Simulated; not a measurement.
# VIr: LAPW beside PAW

Aim: solve VIr at one geometry with LAPW, all electrons, PAW on the default files and all-electron PAW on datasets made for the crystal, and see where they agree.

Computed with an electronic-structure code (DFT PBE, scalar-relativistic, unless a step's input says otherwise).

## Step 1: The starting structure

It takes space group Cmmm (No. 65, orthorhombic). The conventional cell has a = 5.750 Å, b = 6.728 Å, c = 2.819 Å, α = 90.00°, β = 90.00°, γ = 90.00°. Around V (site symmetry 2mm) lie 1 V at 2.33 Å and 8 Ir at 2.64 to 2.65 Å. Around Ir (site symmetry m2m) lie 8 V at 2.64 to 2.65 Å and 5 Ir at 2.82 to 2.91 Å.

As a file:

```
CELL_PARAMETERS angstrom
2.87492 -3.36405 0.00000
2.87492 3.36405 0.00000
0.00000 0.00000 2.81919
ATOMIC_POSITIONS crystal
V 0.29704 0.29704 0.00000
V 0.70296 0.70296 0.00000
Ir 0.21654 0.78346 0.50000
Ir 0.78346 0.21654 0.50000
```

The cell is one relaxed in the Materials Project, used as it stands.

Atoms are numbered in the order of the input: V1, V2, Ir3, Ir4.

## Step 2: LAPW, all electrons

File input.yaml:

```yaml
crystal:
  lattice:
    - [2.8749152531, -3.3640518744, 0.0]
    - [2.8749152531, 3.3640518744, 0.0]
    - [0.0, 0.0, 2.81918853]
  atoms:
    - { symbol: V, position: [0.29704484, 0.29704484, 0.0] }
    - { symbol: V, position: [0.70295516, 0.70295516, 0.0] }
    - { symbol: Ir, position: [0.21653872, 0.78346128, 0.5] }
    - { symbol: Ir, position: [0.78346128, 0.21653872, 0.5] }
kpoints:
  mp_grid: { grid: [8, 8, 13] }
  band_path:
    path:
      - [0.0, 0.0, 0.0]
      - [-0.5, 0.5, 0.0]
      - [-0.4325848481, 0.5674151519, 0.0]
      - [0.4325848481, 0.4325848481, 0.0]
      - [0.0, 0.0, 0.0]
      - [0.0, 0.0, 0.5]
      - [0.4325848481, 0.4325848481, 0.5]
      - [-0.4325848481, 0.5674151519, 0.5]
      - [-0.5, 0.5, 0.5]
    npoints: 8
scf:
  occupations: { method: fermi_dirac, width: 0.05 }
hamiltonian:
  xc: pbe
  pseudopotentials: { kind: all_electron, lapw: { basis_error: 0.001 } }
output:
  forces: true
  stress: true
  eigenvalues: true
  populations: true
  dos: { projected: true, de: 0.2, e_range: [-14, 8] }
```

What it wrote:

```text
V: projections on atomic orbitals take those of the free atom 1s2 2s2 2p6 3s2 3p6 3d3 4s2, of charge +0.00 (hamiltonian.pseudopotentials.projection_atoms)
Ir: projections on atomic orbitals take those of the free atom 1s2 2s2 2p6 3s2 3p6 3d10 4s2 4p6 4d10 4f14 5s2 5p6 5d7 6s2, of charge +0.00 (hamiltonian.pseudopotentials.projection_atoms)
LAPW: plane waves up to 9.374 Å⁻¹, error target 1.0e-3 eV per atom; small_component_spin mean_spin; V in spheres of 1.167 Å, 19 of its electrons in bands, Dirac shells []; Ir in spheres of 1.268 Å, 47 of its electrons in bands, Dirac shells []
Engine: dft
Pseudopotentials: kind: all_electron
Pseudopotential: V, LAPW, valence charge 19, Koelling and Harmon's equation, gaussian nucleus
Pseudopotential: Ir, LAPW, valence charge 47, Koelling and Harmon's equation, gaussian nucleus
Functional definition: PBE
  parameter kappa = 0.804
  parameter beta = 0.06672455060314922
  exchange = pbe_x(kappa = kappa, mu = beta*pi^2/3)
  correlation = pbe_c(beta = beta)
Crystal: 4 atoms, lattice volume = 54.531 Å³
Basis set: ecut = 334.7788430096503 eV, 763 PW (Γ), exchange–correlation at level 2
Bands: 80, of which v1, the nominal top of the filled ones, is band 66 counted from 1 (65 counted from 0)
Symmetry: 8 space group operations
Space group: Cmmm (ITA 65), of the structure as read, at distance tolerance 3.8e-5 Å
k-points: 147 of 832
Non-local potential: V, projectors of the file, none
Non-local potential: Ir, projectors of the file, none
Initial density: superposition of atomic densities (chi_scale 0.1, normalization cell, long waves kept (reshape's long-wave potential 0.00 eV rms))
Initial wavefunctions: plane waves of lowest kinetic energy (no species holds an atomic orbital)
Functional: x = pbe(κ = 0.804, μ = 0.2195149727645171), c = pbe(β = 0.06672455060314922)
iter 1 solved again at ethr=9.01e-4 eV; its pass at ethr=1.00e-1 eV (dr2=1.19e0 eV) is discarded
SCF iter   1: F=—  HF=-1021719.224682 eV  |F-HF|=—  |Δ(HF+E_count)|=         —  Δρ=4.64e-2  dr2=1.19e0  ethr=9.01e-4  ⟨swp⟩=2.0  Hψ=70009  notcnv=0
preconditioner: auto → Kerker (q_TF=auto, 3.161 Å⁻¹)  [metal: Δε(μ)=0.020 eV  Ē_g=8.430 eV  σ=0.050 eV  W_gap=0.10  n_scr=34 (ndim 8)  ℏωp=26.6 eV  f_vac=0.000  D(μ)=1.44/eV (n_scr^D=8)]
SCF iter   2: F=—  HF=-1021718.385621 eV  |F-HF|=—  |Δ(HF+E_count)|=   8.39e-1  Δρ=2.20e-2  dr2=5.38e-1  ethr=9.01e-4  ⟨swp⟩=2.0  Hψ=35678  notcnv=0  defer=1
SCF iter   3: F=—  HF=-1021718.322926 eV  |F-HF|=—  |Δ(HF+E_count)|=   6.27e-2  Δρ=1.76e-2  dr2=2.26e-1  ethr=4.08e-4  ⟨swp⟩=2.0  Hψ=35469  notcnv=0
SCF iter   4: F=—  HF=-1021718.299776 eV  |F-HF|=—  |Δ(HF+E_count)|=   2.31e-2  Δρ=1.46e-2  dr2=2.87e-1  ethr=1.72e-4  ⟨swp⟩=2.0  Hψ=34071  notcnv=0
SCF iter   5: F=—  HF=-1021718.260486 eV  |F-HF|=—  |Δ(HF+E_count)|=   3.93e-2  Δρ=6.92e-3  dr2=6.37e-2  ethr=1.72e-4  ⟨swp⟩=2.0  Hψ=31369  notcnv=0
SCF iter   6: F=—  HF=-1021718.250873 eV  |F-HF|=—  |Δ(HF+E_count)|=         —  Δρ=2.49e-3  dr2=9.37e-3  ethr=4.82e-5  ⟨swp⟩=2.0  Hψ=34858  notcnv=0
the basis was enlarged: its passes take 1.1 MiB over the memory plan, 1 of 1 planned eigensolver slots
iter 7 solved again at ethr=3.08e-7 eV; its pass at ethr=7.10e-6 eV (dr2=4.07e-4 eV) is discarded
SCF iter   7: F=—  HF=-1021718.249191 eV  |F-HF|=—  |Δ(HF+E_count)|=   1.68e-3  Δρ=6.83e-4  dr2=4.06e-4  ethr=3.08e-7  ⟨swp⟩=2.0  Hψ=58408  notcnv=0
SCF iter   8: F=—  HF=-1021718.249113 eV  |F-HF|=—  |Δ(HF+E_count)|=   7.79e-5  Δρ=2.59e-4  dr2=4.67e-5  ethr=3.08e-7  ⟨swp⟩=2.0  Hψ=34488  notcnv=0
SCF iter   9: F=—  HF=-1021718.249106 eV  |F-HF|=—  |Δ(HF+E_count)|=   7.07e-6  Δρ=7.43e-5  dr2=3.87e-6  ethr=3.53e-8  ⟨swp⟩=2.0  Hψ=34486  notcnv=0
SCF iter  10: F=—  HF=-1021718.249104 eV  |F-HF|=—  |Δ(HF+E_count)|=   1.98e-6  Δρ=2.94e-5  dr2=3.73e-7  ethr=2.93e-9  ⟨swp⟩=2.0  Hψ=34486  notcnv=0
SCF iter  11: F=-1021718.249104 eV  HF=-1021718.249104 eV  |F-HF|=3.76e-8  |Δ(HF+E_count)|=   5.72e-8  Δρ=9.67e-6  dr2=5.36e-8  ethr=2.83e-10  ⟨swp⟩=2.0  Hψ=34487  notcnv=0
SCF 1 converged in 11 iterations: F = -1021718.249104 eV  dr2 = 5.36e-8
NSCF: frozen V_eff on 65 k-points
SCF converged after 11 iterations
Free energy (F): -1021718.249104 eV
Harris-Foulkes:  -1021718.249104 eV  (|F-HF|=3.76e-8)
Internal energy: -1021718.230096 eV  (E = F + TS)
E sigma→0 (E₀):  -1021718.239600 eV
Entropy (-TS):   -0.019008 eV (-4.752 meV/atom)
Fermi energy:    25.106649 eV
--- Per-component energies (eV) ---
  E_band       = -17597.063765
  E_kinetic    = 1149872.205736
  E_xc         = -21424.598329
  E_electrostatic = -2150165.837504  (all electrons and nuclei)
  E_smearing   = -0.019008  (= −TS)
  E_closure    = 0.000000  (closes the sum)
  E_atoms      = -1021680.853564  (free atoms, spherical and without spin; not in F)
  Σ components = -1021718.249104   (vs F -1021718.249104, Δ=0.00e0)
  Basis errors (estimates in eV, not in F): energy 3.2e-4 per atom: plane waves 2.8e-4 (1.5e-4 summed), levels above the bands 3.8e-105, relativity 4.5e-8, radial functions 4.3e-5, core shells 2.0e-7; eigenvalues (radial functions only) 1.4e-6; not estimated: angular momenta, meshes, grids; target (lapw.basis_error) 1.0e-3; muffin-tin radii V 1.167 Å, Ir 1.268 Å
--- Forces (eV/Å), atoms counted from 1 ---
  atom   1  V     -0.17089676     0.00000000     0.00000000
  atom   2  V      0.17089676    -0.00000000     0.00000000
  atom   3  Ir    -0.00000000     0.03773672     0.00000000
  atom   4  Ir     0.00000000    -0.03773672     0.00000000
  max |Σ_I F_I| component: 0.00e0 eV/Å
--- Stress (GPa, compression-positive) ---
        5.855039      -0.000000      -0.000000
       -0.000000       3.974494       0.000000
       -0.000000       0.000000       1.729088
  P = ⅓ Tr σ = 3.8529 GPa (38.529 kbar)
--- Band table (eV; the first three rows and the last of 147) ---
  k-point 0: bands = ["-472.1618", "-472.1618", "-472.1472", "-472.1472", "-472.0123", "-472.0123", "-465.4791", "-465.4791", "-465.4713", "-465.4713", "-465.4561", "-465.4561", "-260.0099", "-260.0099", "-259.9831", "-259.9831", "-259.9587", "-259.9587", "-259.9468", "-259.9468", "-259.9383", "-259.9383", "-67.2666", "-67.2542", "-39.2347", "-39.1022", "-31.6704", "-31.6698", "-31.6612", "-31.6602", "-31.6528", "-31.6508", "-31.6360", "-31.6358", "-31.6294", "-31.6291", "-31.6221", "-31.6210", "-31.5979", "-31.5976", "-24.2346", "-24.1867", "-24.0960", "-24.0408", "-24.0256", "-23.9983", "-13.2258", "-13.1398", "-13.0814", "-12.9671", "-12.8848", "-12.4855", "15.9546", "18.9847", "19.1718", "19.3275", "19.5509", "22.1554", "22.1930", "22.8512", "22.9562", "23.2803", "24.0208", "24.5775", "24.6637", "25.3265", "25.3481", "25.7799", "25.8293", "27.0224", "27.3173", "27.6940", "27.7782", "27.8486", "28.9311", "31.4667", "32.3141", "34.2721", "36.2484", "37.8713"]
  k-point 1: bands = ["-472.1618", "-472.1618", "-472.1472", "-472.1472", "-472.0123", "-472.0123", "-465.4791", "-465.4791", "-465.4713", "-465.4713", "-465.4561", "-465.4561", "-260.0099", "-260.0099", "-259.9831", "-259.9831", "-259.9587", "-259.9587", "-259.9468", "-259.9468", "-259.9383", "-259.9383", "-67.2659", "-67.2535", "-39.2329", "-39.1003", "-31.6706", "-31.6700", "-31.6611", "-31.6601", "-31.6527", "-31.6508", "-31.6360", "-31.6358", "-31.6294", "-31.6291", "-31.6221", "-31.6211", "-31.5979", "-31.5977", "-24.2324", "-24.1847", "-24.0941", "-24.0419", "-24.0392", "-24.0146", "-13.2249", "-13.1391", "-13.0809", "-12.9855", "-12.9015", "-12.4845", "16.1083", "19.1796", "19.2933", "19.4036", "19.5999", "21.9693", "22.1040", "22.8741", "22.8763", "23.2938", "23.9141", "24.5195", "24.5684", "25.3441", "25.4072", "25.4169", "25.7757", "26.9474", "27.4548", "27.8374", "27.8514", "28.0099", "29.1044", "31.6038", "32.6008", "34.3677", "35.5988", "38.0031"]
  k-point 2: bands = ["-472.1618", "-472.1618", "-472.1472", "-472.1472", "-472.0123", "-472.0123", "-465.4791", "-465.4791", "-465.4713", "-465.4713", "-465.4561", "-465.4561", "-260.0099", "-260.0099", "-259.9831", "-259.9831", "-259.9587", "-259.9587", "-259.9468", "-259.9468", "-259.9383", "-259.9383", "-67.2638", "-67.2514", "-39.2278", "-39.0952", "-31.6713", "-31.6707", "-31.6609", "-31.6599", "-31.6526", "-31.6506", "-31.6359", "-31.6358", "-31.6292", "-31.6289", "-31.6222", "-31.6211", "-31.5980", "-31.5977", "-24.2266", "-24.1790", "-24.0889", "-24.0868", "-24.0595", "-24.0349", "-13.2225", "-13.1373", "-13.0798", "-13.0362", "-12.9476", "-12.4819", "16.5492", "19.6038", "19.6143", "19.7380", "19.7751", "21.5140", "21.8616", "22.6711", "22.9186", "23.3148", "23.6279", "24.0660", "24.4048", "25.1839", "25.3224", "25.6388", "25.8164", "26.7617", "27.0172", "27.8171", "27.8561", "29.2378", "29.7223", "31.6267", "33.5898", "34.1492", "34.5419", "38.4458"]
  k-point 146: bands = ["-472.1618", "-472.1618", "-472.1472", "-472.1472", "-472.0123", "-472.0123", "-465.4791", "-465.4791", "-465.4713", "-465.4713", "-465.4561", "-465.4561", "-260.0099", "-260.0099", "-259.9831", "-259.9831", "-259.9587", "-259.9587", "-259.9468", "-259.9468", "-259.9383", "-259.9383", "-67.2496", "-67.2455", "-39.1989", "-39.0732", "-31.6740", "-31.6740", "-31.6597", "-31.6587", "-31.6520", "-31.6497", "-31.6361", "-31.6351", "-31.6287", "-31.6282", "-31.6222", "-31.6217", "-31.5982", "-31.5981", "-24.3019", "-24.2891", "-24.2129", "-24.1728", "-24.0490", "-24.0039", "-13.2485", "-13.1949", "-13.1520", "-13.1478", "-13.0284", "-12.4658", "18.9735", "19.1566", "19.1762", "19.3504", "20.4548", "20.7880", "21.8407", "21.8541", "23.6154", "24.6881", "24.7502", "25.0692", "25.6940", "25.8333", "26.1578", "26.4840", "27.0133", "27.0251", "27.7903", "27.7953", "27.8792", "27.9792", "28.1286", "28.8461", "32.5287", "33.4272", "35.6856", "37.2690"]
--- Löwdin populations: 4 sites ---
  site symbol       q [e]
     0      V     22.7933
     1      V     22.7933
     2     Ir     76.8855
     3     Ir     76.8855
  spilling = 0.003212 (of n_electrons = 200.000000)
```

Run time: 5.4 min. Hardware: 1 thread, shared host.

Result: pressure 3.85 GPa; no gap; largest force 0.171 eV/Å.

Levels at the path's labelled points, in eV from the Fermi level:

| point | band 63 | band 64 | band 65 | band 66 | band 67 | band 68 | band 69 |
| --- | --- | --- | --- | --- | --- | --- | --- |
| Γ | -1.09 | -0.53 | -0.44 | 0.22 | 0.24 | 0.67 | 0.72 |
| Y | -1.86 | -1.48 | -1.27 | -0.78 | -0.48 | 0.16 | 0.79 |
| C0 | -1.91 | -1.44 | -1.40 | -0.74 | -0.58 | 0.23 | 0.80 |
| Σ0 | -1.91 | -1.44 | -1.40 | -0.74 | -0.58 | 0.23 | 0.80 |
| Γ | -1.09 | -0.53 | -0.44 | 0.22 | 0.24 | 0.67 | 0.72 |
| Z | -2.35 | -1.37 | -0.73 | -0.42 | 0.81 | 1.14 | 1.37 |
| A0 | -0.29 | 0.15 | 0.52 | 1.03 | 1.16 | 1.26 | 1.64 |
| E0 | -0.29 | 0.15 | 0.52 | 1.03 | 1.16 | 1.26 | 1.64 |
| T | -0.30 | 0.21 | 0.62 | 0.81 | 1.26 | 1.51 | 1.54 |

States per cell in windows of 1 eV (zero at the Fermi level; grid of 0.20 eV, so sharp peaks spill over the borders):

| from | to | total | Ir 5d | V 3d | Ir 6s |
| --- | --- | --- | --- | --- | --- |
| -10 | -9 | 0.00 | 0.00 | 0.00 | 0.00 |
| -9 | -8 | 0.18 | 0.00 | 0.00 | 0.08 |
| -8 | -7 | 0.45 | 0.02 | 0.01 | 0.23 |
| -7 | -6 | 1.06 | 0.24 | 0.10 | 0.49 |
| -6 | -5 | 3.56 | 2.10 | 0.63 | 0.49 |
| -5 | -4 | 5.00 | 3.61 | 0.90 | 0.14 |
| -4 | -3 | 4.50 | 3.22 | 0.93 | 0.13 |
| -3 | -2 | 5.20 | 3.60 | 1.17 | 0.18 |
| -2 | -1 | 3.62 | 1.88 | 1.24 | 0.12 |
| -1 | 0 | 4.24 | 1.06 | 2.72 | 0.06 |
| 0 | 1 | 3.31 | 0.82 | 2.31 | 0.03 |
| 1 | 2 | 6.40 | 1.66 | 4.43 | 0.10 |
| 2 | 3 | 5.07 | 0.99 | 3.72 | 0.15 |
| 3 | 4 | 1.54 | 0.24 | 0.79 | 0.16 |
| 4 | 5 | 1.22 | 0.13 | 0.38 | 0.18 |

(Continued in part 2 of 2.)
